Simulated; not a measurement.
## Cs$_{2}$GeF$_{6}$: settings compared

The command:

```bash
dft run input.yaml --threads 1 --pin off --max-ram 2560MiB --backend cpu --events-out ev --progress --plain --runs-dir out
```

Input:

```yaml
crystal:
  lattice:
    - [0.0, 4.466267, 4.466267]
    - [4.466267, 0.0, 4.466267]
    - [4.466267, 4.466267, 0.0]
  atoms:
    - { symbol: Ge, position: [0.0, 0.0, 0.0] }
    - { symbol: Cs, position: [0.25, 0.25, 0.25] }
    - { symbol: Cs, position: [0.75, 0.75, 0.75] }
    - { symbol: F, position: [0.8, 0.2, 0.2] }
    - { symbol: F, position: [0.2, 0.8, 0.2] }
    - { symbol: F, position: [0.2, 0.8, 0.8] }
    - { symbol: F, position: [0.8, 0.2, 0.8] }
    - { symbol: F, position: [0.2, 0.2, 0.8] }
    - { symbol: F, position: [0.8, 0.8, 0.2] }
  symmetry: { tolerance: 0.0003 }
kpoints:
  mp_grid: { grid: [4, 4, 4], shift: [0, 0, 0] }
magnetization:
  spin_polarized: false
scf:
  occupations: { method: fermi_dirac, width: 0.0453 }
hamiltonian:
  pseudopotentials: { kind: paw }
  xc: r2scan
basis:
  ecutwfc: 500
output:
  forces: true
  stress: true
  eigenvalues: true
```

Origin of the cell: a database entry, scaled a little.

Output of this run (shortened):

```
Pseudopotentials: kind: paw
Pseudopotential: Ge, paw, valence charge 14, recommended cutoff 500 eV (meta_gga), Ge.paw
Pseudopotential: Cs, paw, valence charge 9, recommended cutoff 500 eV (meta_gga), Cs.paw
Pseudopotential: F, paw, valence charge 7, recommended cutoff 500 eV (meta_gga), F.paw
Functional definition: r2SCAN
  exchange = r2scan_x(k0 = k0, k1 = k1, a1 = a1)
  correlation = r2scan_c
Crystal: 9 atoms, lattice volume = 178.182 Å³
Basis set: ecut = 500 eV, 4573 PW (Γ), exchange–correlation on 192×192×192 points (64 copies of the dense FFT grid, shifted against one another)
Bands: 46, of which v1, the nominal top of the filled ones, is band 37 counted from 1 (36 counted from 0)
Symmetry: 48 space group operations
[… 11 lines left out …]
Initial density: superposition of atomic densities (neutral atoms: chi_scale 0, normalization atom), corrected by the library's trained network
Functional: x = r2scan, c = r2scan; τ floored in thin density (d = 2e-4 eV/Å³)
SCF iter   1: F=—  HF=-20542.859051 eV  Δρ=7.82e-3  dr2=9.26e-2  dr2_τ=2.62e-1  defer=7
SCF iter   2: F=—  HF=-20543.005580 eV  Δρ=3.59e-3  dr2=1.20e-2  dr2_τ=1.80e-3  defer=24
SCF iter   3: F=—  HF=-20543.004458 eV  Δρ=1.20e-3  dr2=1.51e-3  dr2_τ=2.10e-4  defer=8
SCF iter   4: F=—  HF=-20543.004239 eV  Δρ=2.11e-4  dr2=4.11e-5  dr2_τ=6.72e-6  defer=8
SCF iter   5: F=—  HF=-20543.004131 eV  Δρ=5.33e-5  dr2=5.13e-6  dr2_τ=2.74e-7  defer=8
SCF iter   6: F=—  HF=-20543.004129 eV  Δρ=1.66e-5  dr2=3.94e-7  dr2_τ=4.35e-8  defer=8
SCF iter   7: F=-20543.004130 eV  HF=-20543.004130 eV  Δρ=7.14e-6  dr2=8.51e-8  dr2_τ=4.21e-9
SCF 1 converged in 7 iterations: F = -20543.004130 eV  dr2 = 8.51e-8
SCF converged after 7 iterations
Free energy (F): -20543.004130 eV
Harris-Foulkes:  -20543.004130 eV  (|F-HF|=1.64e-8)
Internal energy: -20543.004130 eV  (E = F + TS)
E sigma→0 (E₀):  -20543.004130 eV
Fermi energy:    4.245566 eV
--- Per-component energies (eV) ---
  E_band       = -616.951657
  E_kinetic    = 1652.062429
  E_local      = -9222.903311  (includes V_loc(G=0)·N_el)
  E_nonlocal   = 925.223541
  E_hartree    = 3900.802360
  E_xc         = -871.883809
  E_vxc        = -1044.468409  (∫ρ·V_xc dr)
  E_paw        = -13448.780238  (= ΣΔE_a)
  E_vpaw       = -797.604773  (= ΣTr[D̂ρ^β])
  E_aug_tail   = 0.006804  (compensation charges beyond the density's cutoff)
  E_vtau       = 69.116699  (kinetic-family band-sum trace: ∫τ·v_τ [+ j·A + Jᵃ·Aᵃ] dr)
  E_ewald      = -3476.357551
  E_core_change = -1.174356  (= ΣΔE_core)
  E_smearing   = -0.000000  (= −TS)
  Σ components = -20543.004130   (vs F -20543.004130, Δ=0.00e0)
--- Forces (eV/Å), atoms counted from 1 ---
  atom   1  Ge     0.000000     0.000000     0.000000
  atom   2  Cs    -0.000000     0.000000     0.000000
[… 2 lines left out …]
  atom   5  F      0.000000     0.537156     0.000000
  atom   6  F     -0.537156     0.000000    -0.000000
  atom   7  F     -0.000000    -0.537156    -0.000000
  atom   8  F      0.000000     0.000000     0.537156
  atom   9  F     -0.000000     0.000000    -0.537156
  max |Σ_I F_I| component: 2.22e-16 eV/Å
--- Stress (GPa, compression-positive) ---
        1.963214      -0.000000      -0.000000
        0.000000       1.963214       0.000000
        0.000000      -0.000000       1.963214
  P = ⅓ Tr σ = 1.9632 GPa (19.632 kbar)
```

The same input was run again with these changes:

1. `kpoints.mp_grid.grid` [4, 4, 4] → [3, 3, 3]
2. `scf.occupations.method` fermi_dirac → cold; `scf.occupations.width` 0.0453 → 0.15
3. `crystal.symmetry` { tolerance: 0.0003 } → { detect: false }; `scf.occupations.method` fermi_dirac → gaussian; `scf.occupations.width` 0.0453 → 0.1; `hamiltonian.xc` r2scan → revpbe
4. `magnetization.spin_polarized` false → 2.5; `scf.max_iter` default → 60; typed moments: none

```tsv
run	end	SCF iterations	P (GPa)	max force component (eV/Å)	moment (μB)	ΔE(σ→0) (meV/atom)
base	converged	7	1.96	0.537	–	0
1	converged	7	1.96	0.537	–	-0.03
2	converged	8	1.96	0.537	–	0.00
3	converged	7	7.22	1.340	–	–
4	input refused	0	–	–	–	–
```

Energies are compared only where functional, datasets, charge and starting cell are the same.

Run 3: forces of this functional can be a tenth off on datasets made under PBE; the exchange-correlation potential is rough where the density is thin.

The base run took 8.8 s on 1 thread of Arm Neoverse V2 (shared host), peak memory 0.92 GiB, from the program's own first density.
